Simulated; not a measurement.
Theory: DFT PBE, scalar-relativistic, plane waves, PAW. Settings: cutoff 420 eV, Γ-centred meshes spaced at most about 0.3 Å⁻¹, and about 0.25 Å⁻¹ or finer for metals (2π included), Gaussian smearing. No spin polarisation.

Each guess is relaxed in cell and atoms at zero pressure, on a coarse mesh first where it starts far from rest and then on a converged one. The steps can't lower the symmetry of the start, but it can rise. Energies are static (0 K, no zero-point motion).

Two unrelaxed guesses for Ti3B4:

Guess 1.

```xyz
7
Lattice="4.0294 0.0000 0.0000 -2.0147 3.4895 0.0000 0.0000 0.0000 6.3577" Properties=species:S:1:pos:R:3 pbc="T T T"
Ti    2.0147    0.0000    3.1789
Ti   -1.0073    1.7448    3.1789
Ti    1.0073    1.7448    3.1789
B     2.0147    0.0000    0.0000
B    -1.0073    1.7448    0.0000
B     1.0073    1.7448    0.0000
B     0.0000    0.0000    0.0000
```

Guess 2.

```xyz
7
Lattice="3.9070 0.0000 0.0000 0.0000 3.9070 0.0000 0.0000 0.0000 3.9070" Properties=species:S:1:pos:R:3 pbc="T T T"
Ti    1.9535    1.9535    0.0000
Ti    0.0000    1.9535    1.9535
Ti    1.9535    0.0000    1.9535
B     1.9535    1.9535    1.9535
B     1.9535    0.0000    0.0000
B     0.0000    1.9535    0.0000
B     0.0000    0.0000    1.9535
```

Problem. Which guess leads to the lower structure, and by how much?

Solution. Guess 2 ends lower, by 1.19 eV/atom. Guess 1: P6/mmm at 12.8 Å³/atom → P6/mmm at 12.4 Å³/atom; Guess 2: Pm-3m at 8.5 Å³/atom → Pm-3m at 13.0 Å³/atom. Counting B atoms around Ti (those within 1.25 times the shortest such distance or 1.15 times the sum of covalent radii, 1.27 where that leaves under three), the end of guess 1 has Ti 2 and the end of guess 2 has Ti 6. End of guess 1. Conventional cell: a = 4.755 Å, c = 4.437 Å. Ti has 2 B at 2.22 Å and 4 Ti at 2.38 Å; B on a site of symmetry mmm is surrounded by 2 Ti at 2.22 Å and 6 B at 2.38 Å; B on a site of symmetry 6/mmm is surrounded by 6 B at 2.38 Å (long against the sum of covalent radii). End of guess 2. Conventional cell: a = 4.504 Å. Around Ti lie 6 B at 2.25 Å; B on a site of symmetry 4/mmm is surrounded by 4 Ti at 2.25 Å; B on a site of symmetry m-3m has 6 Ti at 2.25 Å.

Cells without such a test can be saddle points. Shaken at random and relaxed again, the end of guess 2 falls into a cell with space group Cm (No. 8), 0.60 eV/atom lower, so it is a saddle point or a shallow minimum. Neither end is the lowest form computed: that has space group Immm (No. 71), is reached from a Materials Project cell and lies 1.38 eV/atom below the better end. Even the lowest of the cells shown lies +0.44 eV/atom against the elements. Some types were kept out of the candidates beforehand, so the set may lack a known form.
